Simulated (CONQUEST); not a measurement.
# GeSe (P1) in CONQUEST: single point with PBE

Aim: the single point of GeSe with PBE.

Everything below comes from runs of CONQUEST 1.3. Logs are shortened: lines on timing, memory, paths and dates and some standing lists are left out, and cuts for length are marked.

**1. The cell of the first run**

The typed cell holds 8 atoms: a = 3.820 Å, b = 4.380 Å, c = 10.790 Å, α = 90.00°, β = 90.00°, γ = 90.00°.

**2. Single point, PBE (atoms moved at random, drawn with an rms of 0.05 Å)**

Input file Conquest_input:

```
IO.Title GeSe
IO.Coordinates coords.dat
IO.FractionalAtomicCoords T
IO.Iprint 2
IO.Iprint_init 1
General.NumberOfSpecies 2
General.PseudopotentialType hamann
AtomMove.TypeOfRun static
AtomMove.FullStress T
Grid.GridCutoff 120
DM.SolutionMethod diagon
Diag.MPMesh T
Diag.GammaCentred T
Diag.MPMeshX 7
Diag.MPMeshY 6
Diag.MPMeshZ 3
Diag.kT 0.00183747
minE.SCTolerance 1e-6
SC.MaxIters 100
IO.AtomChargeOutput T
%block ChemicalSpeciesLabel
1 78.960 Se
2 72.610 Ge
%endblock
```

Input file coords.dat:

```
    7.2187537961     0.0000000000     0.0000000000
    0.0000000000     8.2770004259     0.0000000000
    0.0000000000     0.0000000000    20.3901448847
8
  0.2573780000   0.5094460000   0.1442870000 1 T T T
  0.2496460000   0.9982460000   0.6444000000 1 T T T
  0.7407670000   0.0018940000   0.3497010000 1 T T T
  0.7461920000   0.4877110000   0.8470840000 1 T T T
  0.2500610000   0.1132480000   0.8780050000 2 T T T
  0.2509740000   0.3905470000   0.3779380000 2 T T T
  0.7604610000   0.6123370000   0.6183890000 2 T T T
  0.7512700000   0.8909190000   0.1202450000 2 T T T
```

Potentials or basis: PseudoDojo NC PBE, SZ, grid cutoff 120 Ha.

Launch:

```
$ OMP_NUM_THREADS=1 Conquest
```

Output:

```text
Simulation cell dimensions:     7.2188 a0 x     8.2770 a0 x    20.3901 a0

      Atomic coordinates (a0)
         Atom         X         Y         Z  Species
            1    1.8579    4.2167    2.9420        1
            2    1.8021    8.2625   13.1394        1
            3    5.3474    0.0157    7.1305        1
            4    5.3866    4.0368   17.2722        1
            5    1.8051    0.9374   17.9026        2
            6    1.8117    3.2326    7.7062        2
            7    5.4896    5.0683   12.6090        2
            8    5.4232    7.3741    2.4518        2

         Monkhorst-Pack mesh:   7 x   6 x   3 gamma-centred
        This calculation includes non-local pseudopotentials,
         with a maximum core radius of      7.09479220

    Job title: GeSe
    Job to be run: static calculation

[... 5 lines left out ...]
      Using Fermi-Dirac smearing

    Integration grid size:     36 x   48 x  108

    Integration grid spacing:  0.201 a0 x 0.172 a0 x 0.189 a0

    Number of species:  2
    --------------------------------------------------------
    |   #  mass (au)  Charge (e)  SF Rad (a0)  NSF  Label  |
    --------------------------------------------------------
    |   1     78.960      16.000        6.617    9  Se     |
    |   2     72.610      14.000        7.419    9  Ge     |
    --------------------------------------------------------
          SCF tolerance:                 0.00000100
          SCF iterations:               100

    The functional used will be GGA PBE96

           radial cut-off to be used is taken to be max PAO cut-off radius for this species:    6.366323

           greatest ang. mom. for making density from PAOs:  2

           radial cut-off to be used is taken to be max PAO cut-off radius for this species:    7.094792

           greatest ang. mom. for making density from PAOs:  2
    Minimum blocs/proc is     2916. Maximum blocs/proc is     2916
    set_atom_dens: In set_atomic_density, electrons :     120.000000000000
 matrix_size & matrix_size_padH =           72          72

    Screened ion int: energy:    -650.663008443266 Ha

    new_SC_potl: Starting.  Tolerance:  0.10000E-05

    PulayMixSC: Starting Pulay mixing, A_up =  0.500 A_dn =  0.500
    PulayMixSC: Spin non-polarised calculation.
          Harris-Foulkes Energy            :      -842.030902995654060 Ha
          GroundState Energy (E-(1/2)TS)   :      -842.030903004299262 Ha
          Free Energy (E-TS)               :      -842.030903012944464 Ha
          DFT Total Energy                 :      -841.959884056735177 Ha
          Total number of electrons        :       120.000000000000171
    PulayMixSC: Pulay iteration     1 residual:              0.91891E-03
          Harris-Foulkes Energy            :      -841.990711485926909 Ha
          GroundState Energy (E-(1/2)TS)   :      -841.990711604927469 Ha
          Free Energy (E-TS)               :      -841.990711723928030 Ha
          DFT Total Energy                 :      -841.986808429088228 Ha
          Total number of electrons        :       120.000038173374818
    PulayMixSC: Pulay iteration     2 residual:              0.26116E-03
          Harris-Foulkes Energy            :      -841.988580410415580 Ha
          GroundState Energy (E-(1/2)TS)   :      -841.988580506835206 Ha
          Free Energy (E-TS)               :      -841.988580603254832 Ha
          DFT Total Energy                 :      -841.988056850930661 Ha
          Total number of electrons        :       120.000060509328605
    PulayMixSC: Pulay iteration     3 residual:              0.82617E-04
          Harris-Foulkes Energy            :      -841.988416861782866 Ha
          GroundState Energy (E-(1/2)TS)   :      -841.988416991363692 Ha
          Free Energy (E-TS)               :      -841.988417120944519 Ha
          DFT Total Energy                 :      -841.988147240855596 Ha
          Total number of electrons        :       120.000069810408874
    PulayMixSC: Pulay iteration     4 residual:              0.32537E-04
          Harris-Foulkes Energy            :      -841.988561081106468 Ha
          GroundState Energy (E-(1/2)TS)   :      -841.988561204321172 Ha
          Free Energy (E-TS)               :      -841.988561327535876 Ha
          DFT Total Energy                 :      -841.987348878656462 Ha
          Total number of electrons        :       120.000074132649729
    PulayMixSC: Pulay iteration     5 residual:              0.39604E-04
          Harris-Foulkes Energy            :      -841.988365787661110 Ha
          GroundState Energy (E-(1/2)TS)   :      -841.988365907998173 Ha
          Free Energy (E-TS)               :      -841.988366028335236 Ha
          DFT Total Energy                 :      -841.988360097620443 Ha
          Total number of electrons        :       120.000075361675542
    PulayMixSC: Pulay iteration     6 residual:              0.40190E-05
          Harris-Foulkes Energy            :      -841.988365213734710 Ha
          GroundState Energy (E-(1/2)TS)   :      -841.988365334798459 Ha
          Free Energy (E-TS)               :      -841.988365455862208 Ha
          DFT Total Energy                 :      -841.988363077257873 Ha
          Total number of electrons        :       120.000075631505197
    PulayMixSC: Pulay iteration     7 residual:              0.22861E-05
          Harris-Foulkes Energy            :      -841.988364718183902 Ha
          GroundState Energy (E-(1/2)TS)   :      -841.988364839179212 Ha
          Free Energy (E-TS)               :      -841.988364960174522 Ha
          DFT Total Energy                 :      -841.988364590098968 Ha
          Total number of electrons        :       120.000075663543498
    PulayMixSC: Pulay iteration     8 residual:              0.72055E-06
    PulayMixSC: Reached SCF tolerance of  0.72055E-06 after      8 iterations
      | Number of electrons      =       120.000076
      |* band energy as 2Tr[K.H] =      -133.563674262298946 Ha
      |  screened ion-ion energy =      -650.663008443265539 Ha
      |  Ha correction           =         0.114376761500567 Ha
      |  XC correction           =       -57.876047347484544 Ha
      | GS Energy as E-(1/2)TS   =      -841.988364839179212 Ha
      | Free Energy as E-TS      =      -841.988364960174522 Ha
      |* Harris-Foulkes energy   =      -841.988364718183902 Ha
      |* DFT total energy        =      -841.988364590098968 Ha
      |  estimated accuracy      =        -0.000000128084935 Ha

    force: Forces on atoms (Ha/a0)
    force:  Atom   X              Y              Z
    force:     1  -0.0053148241  -0.0272533506  -0.0176162008
    force:     2   0.0052284726   0.0207695096  -0.0172099242
    force:     3   0.0066882892  -0.0191358530   0.0253230329
    force:     4   0.0024263543   0.0302832390   0.0245146483
    force:     5  -0.0021504092  -0.0291493129   0.0301350572
    force:     6  -0.0053065181   0.0203919083   0.0277744935
    force:     7  -0.0057866098  -0.0211343857  -0.0356430674
    force:     8   0.0038755365   0.0253335901  -0.0366872041

    force: Maximum force :        0.03668720(Ha/a0) on atom         8 in z direction
    force: Force Residual:        0.03732206 Ha/a0
    force: Total stress:        -15.53225079    -0.44732566    -0.02983124 GPa
                            -0.44732566   -13.45121277     0.08320873
                            -0.02983124     0.08320873   -15.26442964
    force: Average pressure:     14.74929773 GPa

    force: Finished force
    get_E_and_F: Change in energy during last step of electronic optimisation:  0.49555E-06

    BIBLIOGRAPHY: Please consider citing the following references in the conquest.bib file

    CONQUEST:         Bowler2002pt, Miyazaki2004, Nakata2020
    Basis:            Bowler2019
    DM:               Bowler:2006xr
    Pseudopotentials: Hamann2013, Bowler2019
    XC functional:    Perdew1996
```

Wall time 54 s (1 thread of Intel Xeon Platinum 8259CL at 2.50GHz (Skylake/Cascade Lake), shared host); peak memory 0.65 GiB.

What came out:

```yaml
Free_energy: -22911.6706 eV
Pressure: 14.7 GPa
Largest_force: 2.301 eV/Å
Band_gap_on_the_k_mesh: 0.80 eV, direct
Mulliken_charges: Se -0.21; Ge +0.21, +0.22, +0.20 e
```

Forces in eV/Å, atoms in the order of the input:
```
Se  -0.273 -1.401 -0.906
Se   0.269  1.068 -0.885
Se   0.344 -0.984  1.302
Se   0.125  1.557  1.261
Ge  -0.111 -1.499  1.550
Ge  -0.273  1.049  1.428
Ge  -0.298 -1.087 -1.833
Ge   0.199  1.303 -1.887
```

Levels at points of the mesh, in eV from the valence-band top:
```csv
k point,band 56,band 57,band 58,band 59,band 60,band 61,band 62,band 63,band 64,band 65
"(0.00, 0.00, 0.00)",-1.99,-1.72,-1.02,-0.78,0.00,0.80,2.94,3.42,3.45,3.61
"(0.00, 0.50, 0.00)",-1.48,-1.17,-1.03,-0.43,-0.31,1.54,1.56,2.25,2.39,2.39
```

Caveat: the atomic basis is small; Mulliken charges move with the basis; an odd mesh through Γ misses points on the zone boundary, where band edges often lie; the basis of atomic orbitals isn't converged, which shifts pressures, moduli and gaps.
